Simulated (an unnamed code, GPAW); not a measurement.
## A script for TlF (GLLB-SC)

These are simulated results from GPAW 26.7.0, not measurements. The cell began as a measured structure and was relaxed with r2SCAN+rVV10 in plane waves (unnamed code). All runs are without spin polarisation.

Space group Pbcm (No. 57), orthorhombic; a = 6.050 Å, b = 5.379 Å, c = 5.022 Å in the conventional setting, 20.43 Å³ an atom. Tl is surrounded by 4 F at 2.43–2.66 Å; F is surrounded by 4 Tl at 2.43–2.66 Å.

GLLB-SC is a model potential. Its fundamental gap is the Kohn-Sham gap plus a derivative discontinuity, which the script evaluates at the band edges among the listed k points. Its total energy isn't variational and serves nothing here.

Input script:

```python
import json
from ase import Atoms
from gpaw import GPAW, PW, FermiDirac

atoms = Atoms(['Tl', 'Tl', 'Tl', 'Tl', 'F', 'F', 'F', 'F'],
              cell=[[5.02246889, 0.0, 0.0], [0.0, 5.37941437, 0.0], [0.0, 0.0, 6.04977239]],
              scaled_positions=[[0.75, 0.26320173, 0.544763217], [0.25, 0.73679827, 0.544763217], [0.75, 0.76320173, 0.021386783], [0.25, 0.23679827, 0.021386783], [0.75, 0.31868421, 0.146729144], [0.25, 0.68131579, 0.146729144], [0.75, 0.81868421, 0.419420856], [0.25, 0.18131579, 0.419420856]],
              pbc=True)
calc = GPAW(mode=PW(400), xc='GLLBSC', kpts={'size': (4, 4, 4), 'gamma': True},
            occupations=FermiDirac(0.02), maxiter=100, legacy_gpaw=True, txt='gpaw.txt')
atoms.calc = calc
res = {'energy': atoms.get_potential_energy(force_consistent=True)}
res['electrons'] = calc.get_number_of_electrons()
res['k'] = calc.get_ibz_k_points().tolist()
res['levels'] = [calc.get_eigenvalues(kpt=i).tolist() for i in range(len(res['k']))]
points = [[0.0, 0.0, 0.0], [0.0, 0.0, -0.5], [0.0, 0.5, -0.5], [0.0, 0.5, 0.0], [0.5, 0.0, 0.0], [0.5, 0.0, -0.5], [0.5, 0.5, -0.5], [0.5, 0.5, 0.0], [0.401042, 0.432292, -0.5], [0.35, 0.5, -0.5]]
bands = calc.fixed_density(kpts=points, symmetry='off', nbands=round(res['electrons']) // 2 + 6, convergence={'bands': -2}, txt='bands.txt')
res['points'] = [bands.get_eigenvalues(kpt=i).tolist() for i in range(len(points))]
homo, lumo = bands.get_homo_lumo()
potential = calc.hamiltonian.xc.response.calculate_discontinuity_potential(homo, lumo)
res['discontinuity'] = bands.hamiltonian.xc.response.calculate_discontinuity(potential)
json.dump(res, open('results.json', 'w'))
print('free energy (eV):', round(res['energy'], 5))
```

Command: `python run.py`.

The log gpaw.txt, trimmed of paths, versions and times, then the last line on the terminal. An iter line gives the energy in eV and the logarithms of the changes of orbitals (plane waves alone) and density (c: converged):

```
___ ___ ___ _ _ _
 |   |   |_  | | | |

 | | | | | . | | | |

 |__ |  _|___|_____|  26.7.0
 |___|_|

Input parameters:
  kpts: {gamma: True,
         size: (4, 4, 4)}
  maxiter: 100
  mode: {ecut: 400.0,
         name: pw}
  occupations: {fixmagmom: False,
                name: fermi-dirac,
                width: 0.02}
  xc: GLLBSC

System changes: positions, numbers, cell, pbc, initial_charges, initial_magmoms

Initialize ...

species:
  Tl:
    name:    Thallium
    Z:       81.0
    valence: 13
    core:    68
    charge:  0.0  # [|e|]
    compensation charges:
      type: gauss
      rc: 0.38  # [Å]
      lmax: 2
    cutoffs:
      filter: 2.11  # [Å]
      core: 2.55  # [Å]
    projectors
    | kind |    occ | energy [eV] | rcut [Å] |

    |------|--------|-------------|----------|

    |   6s |  2.000 |      -9.910 |    1.212 |

    |   6p |  1.000 |      -2.880 |    1.270 |

    |   5d | 10.000 |     -16.502 |    1.191 |

    |    s |        |      17.302 |    1.212 |

    |    p |        |      24.332 |    1.270 |

    |    d |        |      10.709 |    1.191 |

    Using partial waves for Tl as LCAO basis

  F:
    name:    Fluorine
    Z:       9.0
    valence: 7
    core:    2
    charge:  0.0  # [|e|]
    compensation charges:
      type: gauss
      rc: 0.20  # [Å]
      lmax: 2
    cutoffs:
      filter: 1.14  # [Å]
      core: 0.74  # [Å]
    projectors
    | kind |    occ | energy [eV] | rcut [Å] |

    |------|--------|-------------|----------|

    |   2s |  2.000 |     -36.122 |    0.635 |

    |   2p |  5.000 |     -16.598 |    0.635 |

    |    s |        |      -8.911 |    0.635 |

    |    p |        |      10.613 |    0.635 |

    |    d |        |       0.000 |    0.635 |

    Using partial waves for F as LCAO basis

Reference energy: -2210423.216768  # eV

Spin-paired calculation

Convergence criteria:
 Maximum [total energy] change in last 3 cyles: 0.0005 eV / valence electron
 Maximum integral of absolute [dens]ity change: 0.0001 electrons / valence electron
 Maximum integral of absolute [eigenst]ate change: 4e-08 eV^2 / valence electron
 Maximum number of scf [iter]ations: 100
 (Square brackets indicate name in SCF output, whereas a 'c' in
 the SCF output indicates the quantity has converged.)

Symmetries present (total): 2

  ( 1  0  0)  (-1  0  0)
  ( 0  1  0)  ( 0 -1  0)
  ( 0  0  1)  ( 0  0  1)

64 k-points: 4 x 4 x 4 Monkhorst-Pack grid + [1/8,1/8,1/8]
30 k-points in the irreducible part of the Brillouin zone
       k-points in crystal coordinates                weights
   0:     0.00000000    0.00000000    0.00000000          1/64
   1:     0.00000000    0.00000000    0.25000000          2/64
   2:     0.00000000    0.00000000    0.50000000          1/64
   3:     0.00000000    0.25000000    0.00000000          2/64
   4:     0.00000000    0.25000000    0.25000000          4/64
   5:     0.00000000    0.25000000    0.50000000          2/64
   6:     0.00000000    0.50000000    0.00000000          1/64
   7:     0.00000000    0.50000000    0.25000000          2/64
   8:     0.00000000    0.50000000    0.50000000          1/64
   9:     0.25000000   -0.25000000    0.00000000          2/64
          ...
  29:     0.50000000    0.50000000    0.50000000          1/64

Wave functions: Plane wave expansion
  Cutoff energy: 400.000 eV
  Number of coefficients (min, max): 2943, 3004
  Pulay-stress correction: 0.000000 eV/Ang^3 (de/decut=0.000000)
  Using FFTW library
  ScaLapack parameters: grid=1x1, blocksize=None
  Wavefunction extrapolation:
    Improved wavefunction reuse through dual PAW basis

Occupation numbers: Fermi-Dirac:
  width: 0.0200  # eV

Eigensolver
   Davidson(niter=2)

Densities:
  Coarse grid: 24*25*28 grid
  Fine grid: 48*50*56 grid
  Total Charge: 0.000000

Density mixing:
  Method: separate
  Backend: msr1
  Linear mixing parameter: 0.05
  old densities: 10
  Width of damping distribution: 1.1
  Damping of long wavelength oscillations: 20

Hamiltonian:
  XC and Coulomb potentials evaluated on a 48*50*56 grid
  Using the GLLBSC Exchange-Correlation functional
  External potential:
    NoExternalPotential

XC parameters: GLLBSC functional being used consists of
  -----------------------------------------------------------------------
  | Weight | Module     | Description                                   |

  -----------------------------------------------------------------------
  |  1.000 | SCREENING  | GGA_X_PBE_SOL with 2 nearest neighbor stencil |

  |  1.000 | RESPONSE   | eps=0.0500 eV                                 |

  |  1.000 | XC         | GGA_C_PBE_SOL with 2 nearest neighbor stencil |

  -----------------------------------------------------------------------

Total number of cores used: 1

Number of atoms: 8
Number of atomic orbitals: 52
Number of bands in calculation: 52
Number of valence electrons: 80
Bands to converge: occupied

... initialized

Initializing position-dependent things.

Density initialized from atomic densities
Creating initial wave functions:
  52 bands from LCAO basis set

    .-----------.
   /|           |

  / |           |

 *  |           |

 |  | Tl        |

 |  |      Tl   |

 |  |           |

 |  .FF---------.
 | /       FTl /
 |/  Tl       /
 *-----------*
Positions:
   0 Tl     3.766852    1.415871    3.295693    ( 0.0000,  0.0000,  0.0000)
   1 Tl     1.255617    3.963543    3.295693    ( 0.0000,  0.0000,  0.0000)
   2 Tl     3.766852    4.105578    0.129385    ( 0.0000,  0.0000,  0.0000)
   3 Tl     1.255617    1.273836    0.129385    ( 0.0000,  0.0000,  0.0000)
   4 F      3.766852    1.714334    0.887678    ( 0.0000,  0.0000,  0.0000)
   5 F      1.255617    3.665080    0.887678    ( 0.0000,  0.0000,  0.0000)
   6 F      3.766852    4.404042    2.537401    ( 0.0000,  0.0000,  0.0000)
   7 F      1.255617    0.975373    2.537401    ( 0.0000,  0.0000,  0.0000)

Unit cell:
           periodic     x           y           z      points  spacing
  1. axis:    yes    5.022469    0.000000    0.000000    24     0.2093
  2. axis:    yes    0.000000    5.379414    0.000000    25     0.2152
  3. axis:    yes    0.000000    0.000000    6.049772    28     0.2161

  Lengths:   5.022469   5.379414   6.049772
  Angles:   90.000000  90.000000  90.000000

Effective grid spacing dv^(1/3) = 0.2135

iter:   1   -42.740689
iter:   2   -31.369581   -1.22  -1.22
iter:   3   -30.941137   -2.05  -1.30
iter:   4   -26.088221   -1.05  -1.41
iter:   5   -29.501050   -1.16  -1.73
iter:   6   -25.977929   -1.30  -1.60
iter:   7   -26.636623   -2.38  -2.03
iter:   8   -26.440868   -3.24  -2.26
iter:   9   -26.463685   -3.85  -2.68
iter:  10   -26.432337c  -4.49  -2.81
iter:  11   -26.405150   -4.82  -2.96
iter:  12   -26.408614c  -4.97  -3.18
iter:  13   -26.406283c  -5.82  -3.55
iter:  14   -26.401694c  -6.30  -3.95
iter:  15   -26.401821c  -7.51c -4.27c

Converged after 15 iterations.

Energy contributions relative to reference atoms: (reference = -2210423.216768)

Kinetic:         -3.119279
Potential:       +9.847745
External:        +0.000000
XC:             -34.650410
Entropy (-ST):   -0.000000
Local:           +1.520122
SIC:             +0.000000
--------------------------
Free energy:    -26.401821
Extrapolated:   -26.401821

GLLBSC response reference energy: 1.03967 eV (from HOMO)

Showing only first 2 kpts
 Kpt  Band  Eigenvalues  Occupancy
  0    38      0.66566    2.00000
  0    39      0.69173    2.00000
  0    40      5.41757    0.00000
  0    41      5.45339    0.00000

  1    38      0.63397    2.00000
  1    39      0.83069    2.00000
  1    40      5.22174    0.00000
  1    41      5.71566    0.00000

Fermi level: 3.03567

Gap: 3.629 eV
Transition (v -> c):
  (s=0, k=6, n=39, [0.00, 0.50, 0.00]) -> (s=0, k=29, n=40, [0.50, 0.50, 0.50])
Direct/indirect transitions are different
Direct gap: 3.998 eV
Transition at: (s=0, k=20, n=39, [0.25, 0.50, 0.50])

free energy (eV): -26.40182
```

The gap in the log is over the mesh alone; results.json adds the listed points. GLLB-SC gives a gap of 4.86 eV (3.376 eV Kohn-Sham over the listed points plus 1.486 eV discontinuity). On the same cell, plane-wave PBE (unnamed code, 6×6×4 k points and the special points) gives a gap of 2.77 eV and r2SCAN a gap of 3.16 eV; on shared hosts these took about 26 and 50 core-seconds on the 8-atom cell. Spin-orbit coupling, left out in all these runs, can cut or reorder the gap by tenths of an eV, up to about 1 eV with Pb or Bi.

No spin-orbit coupling is included; it can move band edges with weight on the heavy atoms by tenths of an eV.
